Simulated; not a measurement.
# Relaxation of TiSi$_{15}$C$_{16}$

Level of theory: DFT PBE, scalar-relativistic, plane waves, PAW. (420 eV cutoff, 2×2×2 k-mesh, Gaussian smearing of 0.01 eV, collinear spin)

What was changed: Ti on a Si site (Wyckoff letter b), charge +0, atoms relaxed at the host's cell.

The starting moments were lost, and the run ended without a moment.

In a supercell of 32 atoms the defect feels its periodic images.

Command:

```bash
dft run input.yaml --threads 4 --pin off --max-ram 8192MiB --backend cpu --events-out ev --progress --plain --runs-dir out
```

Input:

```yaml
crystal:
  lattice:
    - [3.0941201754, -5.3591733602, 0.0]
    - [-6.1882403609, 5.8e-09, 0.0]
    - [0.0, 0.0, -10.1293392025]
  atoms:
    - { symbol: Ti, position: [0.3360575548, 0.1625715222, 0.0567433721], spin: 2.0 }
    - { symbol: Si, position: [0.8333333333, 0.1666666667, 0.0621558122] }
    - { symbol: Si, position: [0.3333333333, 0.6666666667, 0.0621558122] }
    - { symbol: Si, position: [0.8333333333, 0.6666666667, 0.0621558122] }
    - { symbol: Si, position: [0.1666666667, 0.3333333333, 0.5621558122] }
    - { symbol: Si, position: [0.6666666667, 0.3333333333, 0.5621558122] }
    - { symbol: Si, position: [0.1666666667, 0.8333333333, 0.5621558122] }
    - { symbol: Si, position: [0.6666666667, 0.8333333333, 0.5621558122] }
    - { symbol: Si, position: [0.5, 0.5, 0.3121004434] }
    - { symbol: Si, position: [1.0, 0.5, 0.3121004434] }
    - { symbol: Si, position: [0.5, 1.0, 0.3121004434] }
    - { symbol: Si, position: [1.0, 1.0, 0.3121004434] }
    - { symbol: Si, position: [0.5, 0.0, 0.8121004434] }
    - { symbol: Si, position: [1.0, 0.0, 0.8121004434] }
    - { symbol: Si, position: [0.5, 0.5, 0.8121004434] }
    - { symbol: Si, position: [1.0, 0.5, 0.8121004434] }
    - { symbol: C, position: [0.3421666624, 0.1812191087, 0.2576655347] }
    - { symbol: C, position: [0.8333333333, 0.1666666667, 0.250192554] }
    - { symbol: C, position: [0.3333333333, 0.6666666667, 0.250192554] }
    - { symbol: C, position: [0.8333333333, 0.6666666667, 0.250192554] }
    - { symbol: C, position: [0.1666666667, 0.3333333333, 0.750192554] }
    - { symbol: C, position: [0.6666666667, 0.3333333333, 0.750192554] }
    - { symbol: C, position: [0.1666666667, 0.8333333333, 0.750192554] }
    - { symbol: C, position: [0.6666666667, 0.8333333333, 0.750192554] }
    - { symbol: C, position: [0.0, 0.0, 0.4995521903] }
    - { symbol: C, position: [0.5, 0.0, 0.4995521903] }
    - { symbol: C, position: [0.0, 0.5, 0.4995521903] }
    - { symbol: C, position: [0.5, 0.5, 0.4995521903] }
    - { symbol: C, position: [0.4915610152, 0.5026877118, 0.9998157993] }
    - { symbol: C, position: [1.0, 0.5, 0.9995521903] }
    - { symbol: C, position: [0.4849405688, 0.988089598, 0.9963989468] }
    - { symbol: C, position: [0.9903580871, 0.9820878788, 0.9907933619] }
  host:
    lattice:
      - [3.0941201805, -2.9e-09, 0.0]
      - [-1.5470600877, 2.6795866801, 0.0]
      - [0.0, 0.0, 10.1293392025]
    atoms:
      - { symbol: Si, position: [0.6666666667, 0.3333333333, 0.9378441878] }
      - { symbol: Si, position: [0.3333333333, 0.6666666667, 0.4378441878] }
      - { symbol: Si, position: [0.0, 0.0, 0.6878995566] }
      - { symbol: Si, position: [0.0, 0.0, 0.1878995566] }
      - { symbol: C, position: [0.6666666667, 0.3333333333, 0.749807446] }
      - { symbol: C, position: [0.3333333333, 0.6666666667, 0.249807446] }
      - { symbol: C, position: [0.0, 0.0, 0.5004478097] }
      - { symbol: C, position: [0.0, 0.0, 0.0004478097] }
basis:
  ecutwfc: 420
  xc_grid: 2
kpoints:
  mp_grid: { grid: [2, 2, 2], shift: [0.0, 0.0, 0.0] }
hamiltonian:
  xc: pbe
scf:
  occupations: { method: gaussian, width: 0.01 }
output:
  forces: true
  stress: false
  eigenvalues: true
  populations: true
  charged_corrections:
    defect_position: [0.33333333, 0.16666667, 0.06215581]
    epsilon: [[10.3445, 0.0, 0.0], [0.0, 10.3445, 0.0], [0.0, 0.0, 11.0257]]
magnetization:
  spin_polarized: true
relax:
  adjacent_minimum: "off"
  f_tol: 0.025
  max_steps: 45
```

F is the free energy.

Steps:

```csv
step,F − F(1) (eV),largest force component (eV/Å)
1,0.0000,3.190
2,-0.5538,1.403
3,-0.7034,0.058
4,-0.7034,0.057
5,-0.7041,0.004
```

Relaxed structure:

```cif
data_structure
_symmetry_space_group_name_H-M 'P 1'
_symmetry_Int_Tables_number 1
_cell_length_a 6.1882
_cell_length_b 6.1882
_cell_length_c 10.1293
_cell_angle_alpha 90.000
_cell_angle_beta 90.000
_cell_angle_gamma 120.000
_cell_volume 335.93
loop_
_atom_site_label
_atom_site_type_symbol
_atom_site_fract_x
_atom_site_fract_y
_atom_site_fract_z
_atom_site_occupancy
Ti1 Ti 0.33265 0.16615 0.06441 1
Si1 Si 0.83261 0.16605 0.06164 1
Si2 Si 0.33276 0.66620 0.06164 1
Si3 Si 0.83261 0.66619 0.06164 1
Si4 Si 0.16577 0.33303 0.56159 1
Si5 Si 0.66643 0.33303 0.56158 1
Si6 Si 0.16577 0.83237 0.56159 1
Si7 Si 0.66599 0.83281 0.56191 1
Si8 Si 0.50009 0.50100 0.31378 1
Si9 Si 0.99933 0.49948 0.31134 1
Si10 Si 0.50009 0.99871 0.31378 1
Si11 Si 0.99780 0.99871 0.31378 1
Si12 Si 0.50003 0.99878 0.80960 1
Si13 Si 0.99791 0.99877 0.80961 1
Si14 Si 0.50003 0.50090 0.80961 1
Si15 Si 0.99933 0.49948 0.81172 1
C1 C 0.33266 0.16614 0.26211 1
C2 C 0.83241 0.16564 0.25013 1
C3 C 0.33316 0.66640 0.25013 1
C4 C 0.83240 0.66639 0.25013 1
C5 C 0.16571 0.33310 0.74955 1
C6 C 0.66657 0.33311 0.74955 1
C7 C 0.16571 0.83224 0.74955 1
C8 C 0.66599 0.83282 0.74715 1
C9 C 0.99794 0.99878 0.50053 1
C10 C 0.50002 0.99878 0.50053 1
C11 C 0.99932 0.49947 0.49863 1
C12 C 0.50002 0.50086 0.50053 1
C13 C 0.50654 0.51391 0.99502 1
C14 C 0.99933 0.49949 0.99962 1
C15 C 0.50654 0.99228 0.99502 1
C16 C 0.98489 0.99226 0.99502 1
```

The run converged. The run took 24 s on 4 threads of AMD EPYC 9R45 96-Core Processor (Zen 5) (shared host), peak memory 1.5 GiB.